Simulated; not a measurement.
# Bands of LaBPd₃

```
La B Pd
1.0
     4.22900    0.00000    0.00000
     0.00000    4.22900    0.00000
     0.00000    0.00000    4.22900
La B Pd
1 1 3
Direct
  0.00000 0.00000 0.00000
  0.50000 0.50000 0.50000
  0.00000 0.50000 0.50000
  0.50000 0.00000 0.50000
  0.50000 0.50000 0.00000
```

Atoms are numbered in the order listed.

Conventional cell: a = 4.229 Å, b = 4.229 Å, c = 4.229 Å, α = 90.00°, β = 90.00°, γ = 90.00°. La (atom 1) is surrounded by 12 Pd at 2.99 Å. B (atom 2) is surrounded by 6 Pd at 2.11 Å. Pd (atom 3) is surrounded by 2 B at 2.11 Å.

The geometry is COD entry 1511207, unchecked; take it as a test cell.

Spin polarisation is left out, and whether a magnetic state lies lower isn't shown here.

Spin–orbit coupling is left out, though it moves levels of the heavy atoms by tenths of an eV or more.

Computed with DFT, PBE, all-electron LAPW, scalar-relativistic.

Settings: a Γ-centred 7×7×7 k mesh, Fermi–Dirac smearing of 0.05 eV, basis error target 1 meV/atom, no spin polarisation.

Points in fractions of the reciprocal vectors of this cell: Γ (0, 0, 0), X (0, 0.5, 0), M (0.5, 0.5, 0), R (0.5, 0.5, 0.5). The path joins them by straight lines in the order Γ–X–M–Γ–R–X–R–M; legs that retrace an earlier one aren't tabulated. Energies are in eV from the Fermi level.

(1) Metal or insulator at this level of theory?

(2) Tabulate bands 57 to 63, counted from the lowest band of the run, along the path.

Results:

(1) No gap opens: metallic or semimetallic.

(2) 
```json
{"k (1/Å)": "0.00", "point": "Γ", "band 57": "-1.92", "band 58": "-1.61", "band 59": "-1.61", "band 60": "-1.61", "band 61": "1.89", "band 62": "1.89", "band 63": "2.06"}
{"k (1/Å)": "0.19", "point": "", "band 57": "-1.92", "band 58": "-1.74", "band 59": "-0.95", "band 60": "-0.95", "band 61": "1.85", "band 62": "2.04", "band 63": "2.06"}
{"k (1/Å)": "0.37", "point": "", "band 57": "-2.11", "band 58": "-1.92", "band 59": "-0.29", "band 60": "-0.29", "band 61": "1.72", "band 62": "2.00", "band 63": "2.09"}
{"k (1/Å)": "0.56", "point": "", "band 57": "-2.54", "band 58": "-1.92", "band 59": "0.05", "band 60": "0.05", "band 61": "1.58", "band 62": "1.97", "band 63": "2.20"}
{"k (1/Å)": "0.74", "point": "X", "band 57": "-2.72", "band 58": "-1.92", "band 59": "0.11", "band 60": "0.11", "band 61": "1.51", "band 62": "1.95", "band 63": "2.29"}
{"k (1/Å)": "0.93", "point": "", "band 57": "-2.82", "band 58": "-2.12", "band 59": "-0.01", "band 60": "0.37", "band 61": "1.42", "band 62": "2.10", "band 63": "2.25"}
{"k (1/Å)": "1.11", "point": "", "band 57": "-2.78", "band 58": "-2.52", "band 59": "-0.17", "band 60": "0.93", "band 61": "1.02", "band 62": "2.22", "band 63": "2.24"}
{"k (1/Å)": "1.30", "point": "", "band 57": "-2.88", "band 58": "-2.15", "band 59": "-0.21", "band 60": "0.29", "band 61": "1.51", "band 62": "2.02", "band 63": "2.32"}
{"k (1/Å)": "1.49", "point": "M", "band 57": "-3.04", "band 58": "-1.69", "band 59": "-0.22", "band 60": "-0.22", "band 61": "1.85", "band 62": "1.85", "band 63": "2.28"}
{"k (1/Å)": "1.75", "point": "", "band 57": "-2.76", "band 58": "-2.34", "band 59": "-0.32", "band 60": "0.64", "band 61": "1.40", "band 62": "1.96", "band 63": "2.31"}
{"k (1/Å)": "2.01", "point": "", "band 57": "-2.42", "band 58": "-2.33", "band 59": "-0.51", "band 60": "0.54", "band 61": "1.41", "band 62": "2.05", "band 63": "2.19"}
{"k (1/Å)": "2.27", "point": "", "band 57": "-2.03", "band 58": "-1.83", "band 59": "-0.83", "band 60": "-0.57", "band 61": "1.86", "band 62": "2.06", "band 63": "2.06"}
{"k (1/Å)": "2.54", "point": "Γ", "band 57": "-1.92", "band 58": "-1.61", "band 59": "-1.61", "band 60": "-1.61", "band 61": "1.89", "band 62": "1.89", "band 63": "2.06"}
{"k (1/Å)": "2.86", "point": "", "band 57": "-1.99", "band 58": "-1.92", "band 59": "-0.59", "band 60": "-0.59", "band 61": "1.92", "band 62": "1.92", "band 63": "2.15"}
{"k (1/Å)": "3.18", "point": "", "band 57": "-2.15", "band 58": "-2.05", "band 59": "-0.14", "band 60": "-0.14", "band 61": "1.52", "band 62": "1.52", "band 63": "1.90"}
{"k (1/Å)": "3.50", "point": "", "band 57": "-2.09", "band 58": "-0.53", "band 59": "0.02", "band 60": "0.02", "band 61": "1.24", "band 62": "1.49", "band 63": "1.49"}
{"k (1/Å)": "3.82", "point": "R", "band 57": "-2.11", "band 58": "0.13", "band 59": "0.13", "band 60": "0.13", "band 61": "1.51", "band 62": "1.51", "band 63": "1.51"}
{"k (1/Å)": "4.09", "point": "", "band 57": "-2.14", "band 58": "-0.32", "band 59": "0.04", "band 60": "0.12", "band 61": "1.14", "band 62": "1.39", "band 63": "1.77"}
{"k (1/Å)": "4.35", "point": "", "band 57": "-2.24", "band 58": "-1.92", "band 59": "0.10", "band 60": "0.24", "band 61": "1.28", "band 62": "1.35", "band 63": "1.94"}
{"k (1/Å)": "4.61", "point": "", "band 57": "-2.90", "band 58": "-2.21", "band 59": "0.10", "band 60": "0.30", "band 61": "1.39", "band 62": "2.09", "band 63": "2.17"}
{"k (1/Å)": "4.87", "point": "X", "band 57": "-2.72", "band 58": "-1.92", "band 59": "0.11", "band 60": "0.11", "band 61": "1.51", "band 62": "1.95", "band 63": "2.29"}
{"k (1/Å)": "5.92", "point": "R", "band 57": "-2.11", "band 58": "0.13", "band 59": "0.13", "band 60": "0.13", "band 61": "1.51", "band 62": "1.51", "band 63": "1.51"}
{"k (1/Å)": "6.11", "point": "", "band 57": "-2.20", "band 58": "0.00", "band 59": "0.00", "band 60": "0.18", "band 61": "0.99", "band 62": "1.68", "band 63": "1.68"}
{"k (1/Å)": "6.30", "point": "", "band 57": "-2.44", "band 58": "-0.18", "band 59": "-0.16", "band 60": "-0.16", "band 61": "0.46", "band 62": "1.91", "band 63": "1.91"}
{"k (1/Å)": "6.48", "point": "", "band 57": "-2.78", "band 58": "-1.23", "band 59": "-0.21", "band 60": "-0.21", "band 61": "1.22", "band 62": "1.92", "band 63": "1.92"}
{"k (1/Å)": "6.67", "point": "M", "band 57": "-3.04", "band 58": "-1.69", "band 59": "-0.22", "band 60": "-0.22", "band 61": "1.85", "band 62": "1.85", "band 63": "2.28"}
```

Timing: the run behind this (5 atoms in its input) took 32 s of wall time on 2 threads (processor not recorded). The program was a development build.
